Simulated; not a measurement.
# LuFeC2 (Amm2): majority and minority states

The geometry is a structure from the Materials Project, held fixed and not relaxed.

Functional, mesh and filling: LDA, 7×7×7 k mesh, Fermi–Dirac smearing of 0.08 eV. LAPW is all-electron LAPW. Site moments are integrated in spheres about the atoms.

The input and its command:

```yaml
crystal:
  lattice:
    - [3.45355062, 0.0, 0.0]
    - [0.0, 2.248762945, 2.956384415]
    - [0.0, -2.248762945, 2.956384415]
  atoms:
    - { symbol: Lu, position: [0.0, 0.99224576, 0.99224576] }
    - { symbol: Fe, position: [0.5, 0.39129073, 0.39129073], spin: 0.6 }
    - { symbol: C, position: [0.5, 0.8572814, 0.54418194] }
    - { symbol: C, position: [0.5, 0.54418194, 0.8572814] }
magnetization:
  spin_polarized: true
kpoints:
  mp_grid: { grid: [7, 7, 7] }
scf:
  occupations: { method: fermi_dirac, width: 0.08 }
  lower_state_search: "off"
hamiltonian:
  xc: lda
  pseudopotentials: { kind: all_electron, lapw: { basis_error: 0.001 } }
output:
  forces: true
  stress: true
  eigenvalues: false
  populations: true
  dos: { projected: true, de: 0.1, e_range: [-8, 5] }
```

Command: `dft run input.yaml --threads 2 --pin off --max-ram 6144MiB --backend cpu --events-out ev --progress --plain --runs-dir out`

Give the density of states by spin, smoothed by a Gaussian of 0.15 eV.


| E − E_F (eV) | majority (states/eV/cell) | minority (states/eV/cell) |
| --- | --- | --- |
| -7.00 | 0.27 | 0.23 |
| -6.60 | 0.65 | 0.59 |
| -6.20 | 0.70 | 0.67 |
| -5.80 | 1.21 | 1.06 |
| -5.40 | 1.38 | 1.40 |
| -5.00 | 2.57 | 2.47 |
| -4.60 | 12.61 | 12.63 |
| -4.20 | 4.77 | 4.88 |
| -3.80 | 0.50 | 0.67 |
| -3.40 | 0.08 | 0.06 |
| -3.00 | 0.78 | 0.19 |
| -2.60 | 2.25 | 1.53 |
| -2.20 | 1.98 | 1.87 |
| -1.80 | 1.43 | 1.60 |
| -1.40 | 1.16 | 0.88 |
| -1.00 | 1.83 | 1.48 |
| -0.60 | 1.24 | 1.41 |
| -0.20 | 1.50 | 1.34 |
| 0.20 | 0.62 | 1.75 |
| 0.60 | 0.70 | 0.80 |
| 1.00 | 0.54 | 0.79 |
| 1.40 | 0.64 | 0.74 |
| 1.80 | 0.31 | 0.46 |
| 2.20 | 0.80 | 0.48 |
| 2.60 | 1.24 | 1.13 |
| 3.00 | 1.00 | 1.12 |
| 3.40 | 1.09 | 1.22 |
| 3.80 | 0.67 | 0.80 |
| 4.20 | 0.71 | 0.78 |
Site moments (μB): Lu1 0.00, Fe2 0.71, C3 0.00, C4 0.00. Cell moment 0.72 μB.

Löwdin populations of d and f shells (filled inner shells left out):

| shell | up | down |
| --- | --- | --- |
| Lu1 5d | 1.09 | 1.11 |
| Fe2 3d | 3.79 | 3.06 |

Further occupied bands lie below the window, the nearest with its top at -7.5 eV.

The runs typed with the search for lower states off end where their start leads. Spin–orbit coupling is left out although heavy atoms are present. The magnetic state is the one that this cell and start allow. It needn't be the compound's measured order, which may need a larger cell or be absent.

Cost: the run behind this (4 atoms in its input) took 4.5 min on 2 threads of Arm Neoverse V2, with a peak memory of 1 GiB. The host was shared, and the program was a development build.
